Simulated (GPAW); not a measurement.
Runs of GPAW 26.7.0 on CdO (Monteponite). It takes space group Fm-3m (No. 225, cubic). Conventional cell: a = 4.699 Å, b = 4.699 Å, c = 4.699 Å, α = 90.00°, β = 90.00°, γ = 90.00°. Around Cd (site symmetry m-3m) lie 6 O at 2.35 Å. Around O (site symmetry m-3m) lie 6 Cd at 2.35 Å. 

```csv
task,level,potentials or basis,spin,cell,k mesh,optimizer,fmax,max steps,target pressure,convergence,gap on the mesh (eV),pressure (GPa)
relaxation of cell and atoms,PBEsol+D4,"PAW data sets generated in the run's folder for this functional, pw",off,relaxed to 1 GPa,10 × 10 × 10,BFGS,0.02 eV/Å,100,1 GPa,density=1e-05 forces=0.0001,none,1.2
band structure,BLYP,"PAW data sets generated in the run's folder for this functional, pw",off,as given,10 × 10 × 10,-,-,-,-,-,-,(a)
band structure,WC,"PAW data sets generated in the run's folder for this functional, pw","SOC, no magnetisation",as given,8 × 8 × 8,-,-,-,-,-,-,-1.0
relaxation of cell and atoms,RPBE+D3(BJ),"the program's PAW data sets (release 1.2.1) made for this functional, pw",off,relaxed,10 × 10 × 10,LBFGS,0.01 eV/Å,100,-,density=1e-05 forces=0.0001,none,-0.1
```

Alike in all rows: cutoff (eV) 800; smearing fermi-dirac 0.05 eV.

Question: Fill in the values left out.

Answer: (a) 11.4.

Caveats: this crystal is a semiconductor, whose small gap the functional closes, so the metal is an error of the method; the real-space grid changes only in steps as the cell moves (some runs); pairwise dispersion overbinds metals, which lowers pressure and volume (some runs); spin-orbit coupling was added after a scalar SCF, so levels and gaps hold it while energy, forces, pressure and moments don't (some runs); this program's spin-orbit splittings come out too wide for heavy elements (some runs).

A k mesh can miss the band edges, and rows without SOC leave out spin-orbit coupling on Cd.

A gap of «none» marks a metal or a gap under the smearing width.

Runs at the PBE level aren't shown here.

Wall time of the runs with 2 atoms in the input: WC band structure, 27 s; BLYP band structure, 51 s; RPBE+D3(BJ) cell relaxation, 1.7 min; PBEsol+D4 cell relaxation, 2.6 min. They ran on one thread of Arm Neoverse V1 or Intel Xeon 6975P-C (Granite Rapids). Each time covers all that its run computed. The hosts were shared with other jobs.
